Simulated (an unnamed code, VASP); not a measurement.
# Ga35HN36 (V_Ga-H) in two plane-wave programs, part 2 of 2

One calculation is typed for both programs; each brings its own data sets. How far apart do they land? The structure shown is the start of the unnamed-code relaxation below; VASP solves that cell, so the two are compared at the walk's first step.

VASP 6.6.1 and the unnamed code.

So far: Starting point; the unnamed code: relaxation, r2SCAN.

**3. VASP: single point, r2SCAN, start cell**

Level of this step: r2SCAN, spin-polarised from a ferromagnetic start; plane waves and PAW (Ga_d, N, H) (VASP).

The same cell, functional and mesh now go to VASP, with its own data sets.

Lines of VASP's logs that name or quote its potential files are left out.

INCAR

```
SYSTEM = Ga35HN36
PREC = Accurate
ENCUT = 580
EDIFF = 1E-06
NELM = 200
ISMEAR = 0
SIGMA = 0.01
LREAL = Auto
ALGO = Normal
METAGGA = R2SCAN
LASPH = .TRUE.
NELECT = 638
NBANDS = 376
ISPIN = 2
MAGMOM = 0 0 0 0 0 0 0 0 0 0 0 0 0 0 0 0 0 0 0 0 0 0 0 0 0 0 0 0 0 0 0 0 0 0 0 0.02 0.02 0.02 0.01 0.17 0.02 0.02 0.01 0.02 0.02 0.02 0.02 0.04 0.02 0.02 0.02 0.44 0.03 0.02 0.07 0.01 0.02 0.02 0.02 0.02 0.02 0.02 0.02 0.1 0.03 0.02 0.01 0.02 0.02 0.02 0.02 0
LORBIT = 11
LWAVE = .FALSE.
LCHARG = .FALSE.
ISIF = 2
ISYM = 0
NUPDOWN = 2
GGA_COMPAT = .FALSE.
LMIXTAU = .TRUE.
NCORE = 2
```

POSCAR

```
Ga35HN36
1.0
    9.5498178172      0.0000000000      0.0000000000
   -4.7749089086      8.2703848312      0.0000000000
    0.0000000000      0.0000000000     10.3676634614
Ga N H
35 36 1
Direct
    0.2183058452      0.1122075960      0.2471145027
    0.1095064223      0.2169185638      0.4974119790
    0.2270457084      0.1129330762      0.7523392353
    0.1081127412      0.2164349104      0.0009005441
    0.2252904950      0.4415755826      0.2505868376
    0.1079424232      0.5507603446      0.4967368028
    0.2217021596      0.4419383227      0.7538824952
    0.1091989917      0.5507603446      0.0024438041
    0.2260250127      0.7831558183      0.2476932251
    0.1116228072      0.8862949125      0.5035850189
    0.2195521191      0.7811002912      0.7487704466
    0.1121139788      0.8858112590      0.0030225266
    0.5527277625      0.1054364480      0.2477896789
    0.4429431307      0.2251406722      0.4962545340
    0.5615671478      0.1139003830      0.7503137065
    0.4411519847      0.2171603906      0.0021544429
    0.5574014970      0.4479839905      0.2456676964
    0.5551428969      0.4392782288      0.7511817903
    0.4456972877      0.5609170667      0.0014792666
    0.5601177517      0.7792865908      0.2527088200
    0.4419287900      0.8907687067      0.4962545340
    0.5561559806      0.7826721649      0.7472271866
    0.4423120700      0.8925824071      0.9983927467
    0.8867493492      0.1051946213      0.2502010226
    0.7774634070      0.2229642317      0.4948077278
    0.8837331819      0.1062828415      0.7481917241
    0.7768082278      0.2264707191      0.9975246630
    0.8872515728      0.4393991421      0.2471145027
    0.7758927412      0.5496721244      0.5003055914
    0.8842970253      0.4437520230      0.7523392353
    0.7812010702      0.5609170667      0.9975246630
    0.8914211139      0.7798911576      0.2538662650
    0.7796813284      0.8946379341      0.5008843139
    0.8941243021      0.7819466847      0.7515676053
    0.7794663967      0.8906477933      0.0040835178
    0.2186619185      0.1057991880      0.4356815802
    0.1155153510      0.2276798527      0.1892422538
    0.2177281734      0.1074919751      0.9409063128
    0.1103765333      0.2174022173      0.6854003341
    0.2196414405      0.4455657234      0.4417581663
    0.1160271072      0.5549923122      0.1875060863
    0.2177403885      0.4453238967      0.9364694404
    0.1072267873      0.5541459187      0.6915733739
    0.2239469312      0.7833976450      0.4364532102
    0.1151269685      0.8870203926      0.1880848088
    0.2219009368      0.7723945294      0.9379162466
    0.1150688379      0.8931869739      0.6850145191
    0.5507749350      0.1067664949      0.4356815802
    0.4496859090      0.2273171126      0.1886635313
    0.5583317082      0.1101520689      0.9342510042
    0.4428384166      0.2251406722      0.6910911052
    0.5602200949      0.4462912035      0.4350064040
    0.4423614747      0.5580151461      0.1848053814
    0.5542751121      0.4450820700      0.9333829205
    0.4454424392      0.5578942328      0.6923450039
    0.5563654087      0.7826721649      0.4355851265
    0.4482223281      0.8870203926      0.1894351613
    0.5597680334      0.7811002912      0.9346368192
    0.4404173731      0.8877458728      0.6914769202
    0.8940978574      0.1117239426      0.4363567565
    0.7772808739      0.2194577444      0.1837443901
    0.8931629492      0.1102729823      0.9399417753
    0.7751249734      0.2161930837      0.6878116778
    0.8901427977      0.4489512974      0.4409865364
    0.7821692285      0.5542668320      0.1885670776
    0.8902182907      0.4461702902      0.9425460265
    0.7794371308      0.5611588934      0.6865577790
    0.8831712592      0.7755382767      0.4392503689
    0.7777281892      0.8842393854      0.1902067913
    0.8835739160      0.7752964500      0.9356978104
    0.7812410317      0.8866576525      0.6863648716
    0.5025057143      0.6617588071      0.4693439383
```

KPOINTS

```
Points of the shifted mesh
1
Reciprocal
 0.2500000000  0.2500000000  0.2500000000 1
```

Potentials, in the order of the species: Ga_d, N and H (PBE family, release 64).

Launch:

```
$ mpirun -np 8 vasp_std
```

Numbers of over 12 decimals in the logs are rounded to 6 here.

The program printed:

```text
[banner, memory and clock lines left out]
running    8 mpi-ranks, on    1 nodes
[...]
|                                                                             |
|               ----> ADVICE to this user running VASP <----                  |
|                                                                             |
|     You enforced a specific xc type in the INCAR file but a different       |
|     [... a line on the potential file left out ...]
|     I HOPE YOU KNOW WHAT YOU ARE DOING!                                     |
|                                                                             |

 LDA part: xc-table for (None), standard interpolation
 POSCAR, INCAR and KPOINTS ok, starting setup
[...]
entering main loop
       N       E                     dE             d eps       ncg     rms          rms(c)
DAV:   1     0.128916518253E+05    0.12892E+05   -0.24025E+05  1504   0.346E+03
DAV:   2     0.259027671221E+04   -0.10301E+05   -0.98080E+04  1504   0.100E+03
DAV:   3    -0.426585631982E+03   -0.30169E+04   -0.28204E+04  1776   0.351E+02
DAV:   4    -0.875037941227E+03   -0.44845E+03   -0.43496E+03  1600   0.134E+02
DAV:   5    -0.938328765826E+03   -0.63291E+02   -0.62564E+02  2584   0.485E+01BRMIX: very serious problems
 the old and the new charge density differ
 old charge density:   636.00000 new  638.00001
    0.435E+01
DAV:   6    -0.815346602047E+03    0.12298E+03   -0.23688E+02  2424   0.592E+01    0.142E+01
DAV:   7    -0.764913919007E+03    0.50433E+02   -0.54165E+01  1736   0.194E+01    0.102E+01
DAV:   8    -0.801843366019E+03   -0.36929E+02   -0.22470E+01  1768   0.342E+01    0.758E+00
DAV:   9    -0.777773433147E+03    0.24070E+02   -0.53953E+00  1680   0.105E+01    0.533E+00
[...]
DAV:  30    -0.761081316381E+03    0.19746E-05   -0.91357E-07   896   0.506E-03    0.169E-03
DAV:  31    -0.761081315095E+03    0.12865E-05   -0.24959E-07   896   0.380E-03    0.146E-03
DAV:  32    -0.761081314382E+03    0.71315E-06   -0.29550E-07   936   0.557E-03
   1 F= -.76108131E+03 E0= -.76108131E+03  d E =-.450627E-19  mag=     2.0000
```

Parts of OUTCAR (step 3):

```text
  FREE ENERGIE OF THE ION-ELECTRON SYSTEM (eV)
  ---------------------------------------------------
  free  energy   TOTEN  =      -761.0813143818 eV

  energy  without entropy=     -761.0813143818  energy(sigma->0) =     -761.08131438

 magnetization (x)
# of ion       s       p       d       tot
------------------------------------------
    1        0.005  -0.000  -0.000   0.004
    2        0.002  -0.002   0.002   0.001
    3        0.005   0.001  -0.000   0.005
    4        0.006   0.001  -0.000   0.007
    5        0.001   0.001   0.003   0.005
    6       -0.001  -0.002   0.004   0.000
    7       -0.002  -0.006   0.005  -0.003
    8        0.003   0.001   0.000   0.004
    9        0.005   0.001  -0.000   0.006
   10        0.003  -0.000  -0.000   0.002
   11        0.004   0.001  -0.000   0.004
   12        0.006  -0.001  -0.000   0.005
   13        0.006   0.000  -0.000   0.006
[...]
--------------------------------------------------
tot          0.420   0.982   0.028   1.430

[... 1 further part left out ...]
```

The run ends at a pressure of 6.49 GPa, with forces up to 2.3 eV/Å.

**4. Differences**

Known differences besides the potentials themselves: VASP starts from the moments at which the unnamed code ended; VASP keeps PBE cores, the unnamed code makes them for the functional; fixed occupations in the unnamed code, narrow Gaussian smearing in VASP; the cutoff is 500 eV in the unnamed code and 580 eV in VASP (PREC = Accurate, projectors in real space). Total energies have different zeros and are not compared.

Forces on 10 of the 72 atoms, those with the largest forces and the largest differences (eV/Å; atoms numbered as in POSCAR):

| atom | unnamed code x, y, z | VASP x, y, z |
| --- | --- | --- |
| Ga2 | 0.754, 2.080, 0.307 | 0.771, 2.129, 0.307 |
| Ga5 | -0.316, 1.083, 1.780 | -0.321, 1.108, 1.837 |
| Ga7 | 0.018, 0.289, -1.830 | -0.012, 0.266, -1.853 |
| Ga17 | 0.017, 0.259, 1.608 | 0.011, 0.269, 1.640 |
| Ga18 | -0.718, 1.594, -1.301 | -0.681, 1.600, -1.337 |
| Ga29 | -1.680, 0.569, -0.256 | -1.701, 0.571, -0.269 |
| N40 | -0.380, -1.055, -0.921 | -0.304, -1.039, -0.907 |
| N51 | 1.108, -0.914, -0.699 | 1.125, -0.933, -0.724 |
| N52 | 0.583, -0.789, -0.342 | 0.523, -0.749, -0.325 |
| H72 | -0.209, 0.860, -0.362 | -0.205, 0.792, -0.350 |

The forces differ by 17 meV/Å r.m.s., which is 2.5 % of the r.m.s. force of 0.693 eV/Å (both taken over all components). Moments aren't recorded for both runs of this pair, so they may hold unlike magnetic states. The cell carries a charge of -2 e against a uniform background, so its pressure also hangs on how the neutralising background is counted, and in a defect's cell a gap may be the spacing between its levels.

**5. What came out**

```
r.m.s. force difference (single point, r2SCAN, start cell) : 2.5 % of the r.m.s. force
```

What this shows: The r.m.s. force difference is 2.5 % of the r.m.s. force (single point, r2SCAN, start cell), within the 3 % picked in this series as the mark of a large difference. How closely two codes agree says nothing of how well the functional describes the real material.

[Lines on the potential files, build, host, timing and source positions are cut from VASP's logs without a mark.]

[Logs are printed without paths, hosts, clocks, repeated set-up lines and the standing remarks that a program may print on its own settings, such as how far it seeks lower states.]

[Hosts, paths, dates, database ids (printed as entryN), source tags and the programs' standing remarks are cut or masked in the printed files.]

[VASP runs that did not converge can be left out without a line of their own.]
